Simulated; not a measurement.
TlBr:

```
Tl Br
1.0
     3.98000    0.00000    0.00000
     0.00000    3.98000    0.00000
     0.00000    0.00000    3.98000
Tl Br
1 1
Direct
  0.00000 0.00000 0.00000
  0.50000 0.50000 0.50000
```

Base run:

| Item | Value |
| --- | --- |
| Program | unnamed code |
| Functional | HSE06 |
| Potentials or basis | built-in PAW |
| Cutoff | 420 eV (not typed: the program's choice for these potentials) |
| k mesh | 4 × 4 × 4 |
| Occupations | fermi-dirac, width 0.05 eV |
| Spin | no spin polarisation |

Its results: band gap on the k mesh 2.55 eV, direct; pressure 1.0 GPa.

**Question.** The run is repeated on the same cell with these changes: functional from HSE06 to HSE03. What comes out?

**Answer.** Band gap on the k mesh 2.38 eV, direct; pressure 1.0 GPa.

Caveats: spin-orbit coupling is left out, which as a rule narrows the gap of such compounds by several tenths of an eV; the PAW data sets come from PBE, with cores solved anew for the run's functional, which leaves a small shift of forces and pressure; the thresholds are loose for stress.

Wall time of the runs with 2 atoms in the input: HSE03 band structure, 4.1 min; HSE06 band structure, 4.3 min. They ran on 2 threads of Intel Xeon at 2.5 GHz (Skylake/Cascade Lake). Each time covers all that its run computed. The hosts were shared with other jobs. The program was a development build.
